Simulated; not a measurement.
# CeCuSn (P6_3/mmc): reference runs, part 2 of 2

The steps go on from the part before.

### 3 Single point, PBEsol, collinear spin, ferromagnetic start (atoms moved at random, drawn with an rms of 0.05 Å)

File input.yaml:

```yaml
crystal:
  lattice:
    - [4.583, 0.0, 0.0]
    - [-2.2915, 3.9689944255, 0.0]
    - [0.0, 0.0, 7.865]
  atoms:
    - { symbol: Ce, position: [-0.002789, -0.012152, 0.493081], spin: 1.0 }
    - { symbol: Ce, position: [-0.003128, -0.008738, -0.011098], spin: 1.0 }
    - { symbol: Sn, position: [0.668477, 0.342535, 0.247683] }
    - { symbol: Sn, position: [0.325944, 0.658744, 0.747026] }
    - { symbol: Cu, position: [0.658762, 0.325493, 0.751041], spin: 0.6 }
    - { symbol: Cu, position: [0.326149, 0.658722, 0.246075], spin: 0.6 }
hamiltonian:
  xc: pbesol
  pseudopotentials: { kind: paw }
magnetization:
  spin_polarized: true
kpoints:
  mp_grid: { grid: [7, 7, 4] }
scf:
  occupations: { method: fermi_dirac, width: 0.05 }
output:
  forces: true
  stress: true
  eigenvalues: true
  write_density: true
  write_potential: true
  elf: true
  volumetric_format: npy
```

Potentials or basis: built-in PAW.

Started as:

```bash
> dft run input.yaml --threads 2 --pin off --max-ram 5632MiB --backend cpu --events-out ev --progress --plain --runs-dir out
```

The program printed:

```text
Warning: RAYON_NUM_THREADS=2 ignored (pool sized by the plan → 2); use --threads N
band count auto-derived: 64 (N_el = 90.0; filled up to band 45; 56 by the electrons, moments and atoms)
Engine: dft, x86_64-unknown-linux-gnu
Pseudopotentials: kind: paw
Pseudopotential: Ce, paw, valence charge 12, recommended cutoff 420 eV (normal), Ce.paw
Pseudopotential: Sn, paw, valence charge 14, recommended cutoff 420 eV (normal), Sn.paw
Pseudopotential: Cu, paw, valence charge 19, recommended cutoff 420 eV (normal), Cu.paw
Functional definition: PBEsol
  exchange = pbesol_x
  correlation = pbesol_c
Crystal: 6 atoms, lattice volume = 143.064 Å³
Basis set: ecut = 420 eV, 2817 PW (Γ), exchange–correlation on 64×64×108 points (8 copies of the dense FFT grid, shifted against one another)
Bands: 64, of which v1, the nominal top of the filled ones, is band 45 counted from 1 (44 counted from 0)
Symmetry: 1 space group operations
Space group: P1 (ITA 1), of the structure as read, at distance tolerance 5.2e-5 Å
Magnetic group: BNS 1.1 (UNI 1), of the structure as read, at distance tolerance 5.2e-5 Å
k-points: 99 of 196 (time reversal used)
Non-local potential: Ce, projectors of the file, l = 0: 3, l = 1: 2, l = 2: 2, l = 3: 3
[... 53 lines left out ...]
  E_kinetic    = 1714.590267
  E_local      = -13403.053654  (includes V_loc(G=0)·N_el)
  E_nonlocal   = 647.973012
  E_hartree    = 6235.890171
  E_xc         = -1376.536208
  E_vxc        = -914.795583  (∫ρ·V_xc dr)
  E_paw        = -22169.848310  (= ΣΔE_a)
  E_vpaw       = -1554.604304  (= ΣTr[D̂ρ^β])
  E_aug_tail   = 0.000533  (compensation charges beyond the density's cutoff)
  E_ewald      = -9699.579311
  E_core_change = 1.434675  (= ΣΔE_core)
  E_smearing   = -0.120564  (= −TS)
  E_closure    = 0.000000  (closes the sum)
  Σ components = -38049.249389   (vs F -38049.249389, Δ=0.00e0)
--- Forces (eV/Å), atoms counted from 1 ---
  atom   1  Ce    -0.11234013     0.20005400     0.01069593
  atom   2  Ce    -0.08144894     0.11346314     0.25326934
  atom   3  Sn     0.05560474    -0.53167823    -0.12699743
  atom   4  Sn     0.07948790    -0.01866459    -0.10476531
  atom   5  Cu     0.03214405    -0.00718913    -0.02665186
  atom   6  Cu     0.02655154     0.24401571    -0.00554860
  max |Σ_I F_I| component: 2.08e-6 eV/Å
--- Stress (GPa, compression-positive) ---
       -4.434041      -0.021401      -0.030201
       -0.021401      -4.465500       0.061765
       -0.030201       0.061765      -3.465387
  P = ⅓ Tr σ = -4.1216 GPa (-41.216 kbar)
--- Band table (eV; the first three rows and the last of 198) ---
  k-point 0 ↑: bands = ["-99.9140", "-99.8646", "-57.4802", "-57.4766", "-57.4392", "-57.4171", "-57.3593", "-57.3133", "-22.3481", "-22.3147", "-8.2087", "-8.2083", "-8.1866", "-8.1838", "-8.1814", "-8.1805", "-8.1671", "-8.1641", "-8.1550", "-8.1450", "-5.4514", "-5.0381", "-5.0312", "-4.9788", "-4.9782", "-4.9469", "3.7250", "5.1884", "8.8193", "8.8286", "8.8611", "9.1469", "9.1482", "9.4551", "9.4714", "9.4828", "9.6901", "9.7076", "9.8792", "11.5167", "11.5778", "12.1825", "12.1972", "12.2023", "12.2240", "12.3596", "12.5393", "12.5397", "12.5578", "12.6576", "12.6754", "12.6819", "12.7798", "12.7838", "12.8447", "12.8533", "13.1059", "13.1844", "14.0069", "14.0223", "14.4817", "14.5379", "14.5932", "14.6923"]
  k-point 1 ↑: bands = ["-99.9140", "-99.8646", "-57.4802", "-57.4766", "-57.4392", "-57.4171", "-57.3593", "-57.3133", "-22.3441", "-22.3187", "-8.2086", "-8.2082", "-8.1895", "-8.1871", "-8.1786", "-8.1776", "-8.1671", "-8.1638", "-8.1547", "-8.1449", "-5.3827", "-5.0304", "-5.0252", "-5.0238", "-4.9872", "-4.9854", "3.8993", "4.9085", "8.8667", "8.8751", "9.0842", "9.1047", "9.1097", "9.4332", "9.4960", "9.5062", "9.6507", "9.6699", "10.1429", "11.6359", "11.6901", "11.9269", "12.1316", "12.1675", "12.2209", "12.3461", "12.5444", "12.5491", "12.5507", "12.6412", "12.6419", "12.6501", "12.7878", "12.7924", "12.8452", "12.8529", "13.3486", "13.3793", "13.4404", "13.4667", "14.1204", "14.5566", "14.9251", "14.9830"]
  k-point 2 ↑: bands = ["-99.9140", "-99.8646", "-57.4802", "-57.4766", "-57.4392", "-57.4171", "-57.3594", "-57.3133", "-22.3380", "-22.3249", "-8.2087", "-8.2080", "-8.1915", "-8.1891", "-8.1770", "-8.1759", "-8.1671", "-8.1636", "-8.1545", "-8.1449", "-5.2274", "-5.1906", "-5.0141", "-5.0115", "-5.0032", "-4.9980", "4.3428", "4.3726", "8.9576", "8.9637", "9.0133", "9.0244", "9.3221", "9.3512", "9.5447", "9.5517", "9.5840", "9.6142", "10.9784", "11.0294", "11.8914", "11.9012", "11.9258", "12.0149", "12.2720", "12.2830", "12.5732", "12.5763", "12.5867", "12.5925", "12.6045", "12.6238", "12.8454", "12.8522", "12.9383", "12.9481", "12.9508", "12.9615", "13.9929", "14.0153", "14.0219", "14.1316", "14.3356", "14.3998"]
  k-point 98 ↓: bands = ["-99.9095", "-99.8618", "-57.4772", "-57.4744", "-57.4383", "-57.4161", "-57.3511", "-57.3068", "-21.9543", "-21.9297", "-8.2112", "-8.2024", "-8.1973", "-8.1917", "-8.1852", "-8.1790", "-8.1710", "-8.1647", "-8.1601", "-8.1421", "-4.9808", "-4.9023", "-4.8266", "-4.7957", "-4.7297", "-4.6462", "5.0370", "5.2278", "8.3530", "8.6417", "9.2553", "9.3187", "9.4291", "9.4651", "9.5960", "9.6594", "9.6949", "9.7441", "9.8343", "9.8550", "10.8491", "10.9655", "11.5698", "11.9151", "12.7645", "12.8819", "13.0225", "13.0429", "13.0758", "13.0862", "13.0963", "13.1226", "13.1389", "13.1801", "13.2840", "13.3046", "13.3259", "13.3436", "13.4738", "13.8012", "14.6363", "15.5950", "15.7002", "15.7706"]
```

rho_z.tsv:

```text
# z_ang	rho[e/angstrom^3]	rho_spin[e/angstrom^3]
# format = dft-planar-average/11
# lattice	4.583000000	0.000000000	0.000000000
# lattice	-2.291500000	3.968994426	0.000000000
# lattice	0.000000000	0.000000000	7.865000000
# sites	6
# site	58	0.015064321	-0.048231220	3.878082065
# site	58	0.005687503	-0.034681073	-0.087285770
# site	50	2.278711139	1.359519506	1.948026795
# site	50	-0.015710524	2.614551264	5.875359490
# site	29	2.273239036	1.291879903	5.906937465
# site	29	-0.014720596	2.614463946	1.935379875
0.000000	3.598583e-1	5.212170e-2
0.145648	3.822339e-1	4.014424e-2
0.291296	3.898710e-1	2.580377e-2
0.436944	3.582592e-1	1.530641e-2
0.582593	2.993935e-1	9.282580e-3
0.728241	2.437794e-1	5.897628e-3
[... 46 lines left out ...]
7.573704	3.836226e-1	4.371227e-2
7.719352	3.589141e-1	5.371749e-2
```

Run time: 4.3 min. Hardware: 2 threads of AMD EPYC 7R43 (Zen 3), shared host; peak memory 1.5 GiB.

What came out:

```yaml
Free_energy: -38049.2494 eV
Pressure: -4.1 GPa
Band_gap_on_the_k_mesh: none (metal or under the smearing width)
Net_moment: 1.84 μB per cell
Absolute_moment: 1.97 μB per cell
Site_moments: Ce +0.79, +0.80; Sn -0.01; Cu +0.01 μB
```

Caveat: the magnetic or orbital state may not be the lowest; spin-orbit coupling is left out, which moves the levels of the heavy elements; without U or exact exchange the f levels are misplaced, which can close gaps and shift moments and volumes; the PAW data sets come from PBE, with cores solved anew for the run's functional, which leaves a small shift of forces and pressure.
